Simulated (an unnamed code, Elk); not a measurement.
unnamed-code LAPW against Elk on Te$_{2}$Rh

```xyz
3
Lattice="3.9200 0.0000 0.0000 -1.9600 3.3948 0.0000 0.0000 0.0000 5.4100" Properties=species:S:1:pos:R:3 pbc="T T T"
Te    0.0000    2.2632    1.3525
Te    1.9600    1.1316    4.0575
Rh    0.0000    0.0000    0.0000
```

Atom numbers follow the list: Te1, Te2, Rh3.

The cell is COD entry 9009118, as deposited and not checked against the literature; nothing was relaxed. Its inner coordinates are ideal values, not refined ones.

Spin polarisation is left out, and whether a magnetic state lies lower isn't shown here.

Spin–orbit coupling is left out, though it moves levels of the heavy atoms by tenths of an eV or more.

Levels of theory: DFT, PBE, all-electron LAPW, scalar-relativistic (unnamed code); DFT, PBE, all-electron APW+lo, Dirac cores, scalar-relativistic bands (Elk 11.2.3 with local patches).

For LAPW: a Γ-centred 10×10×6 k mesh, Fermi–Dirac smearing of 0.08 eV, basis error target 0.5 meV/atom, no spin polarisation. Elk uses a Γ-centred 10×10×6 k mesh, Fermi–Dirac smearing of 0.0816 eV, R·Kmax = 8 on the mean sphere radius, lmax = 10.

Levels are in eV from the Fermi level of each run, named by the unnamed code's filling and matched by band index.

Q: Give the gap or its absence and band levels at some symmetry points as each program finds them.

A: Gap: none: with an odd electron count and no spin polarisation the bands can't all be full, a metal in this set-up (spin order or a larger cell could open a gap).
```csv
quantity,unnamed code,Elk,difference
"third level below zero at H (0.333, 0.333, 0.500)",-1.904,-1.906,-0.002
"highest filled level at H (0.333, 0.333, 0.500)",-1.216,-1.218,-0.002
"lowest empty level at H (0.333, 0.333, 0.500)",3.016,3.018,+0.002
"third empty level at H (0.333, 0.333, 0.500)",7.230,7.247,+0.017
"third level below zero at A (0.000, 0.000, 0.500)",-1.721,-1.728,-0.007
"highest filled level at A (0.000, 0.000, 0.500)",-0.068,-0.068,0.000
"lowest empty level at A (0.000, 0.000, 0.500)",0.070,0.076,+0.006
"third empty level at A (0.000, 0.000, 0.500)",3.188,3.193,+0.005
"third level below zero at M (0.500, 0.000, 0.000)",-1.784,-1.792,-0.008
"highest filled level at M (0.500, 0.000, 0.000)",-1.215,-1.217,-0.002
"lowest empty level at M (0.500, 0.000, 0.000)",1.375,1.374,-0.001
"third empty level at M (0.500, 0.000, 0.000)",5.032,5.038,+0.006
```

Q: How closely do the listed levels (all under 8 eV) agree, and where least?

A: On average within 5 meV; the largest difference is 17 meV, for the third empty level at H (0.333, 0.333, 0.500). Mesh, smearing or basis can differ between the runs, so the differences give a measure of numerical error and don't rank the programs.

Wall times with 3 atoms in the input: unnamed code, 77 s, on one thread (processor not recorded). The unnamed code was a development build.
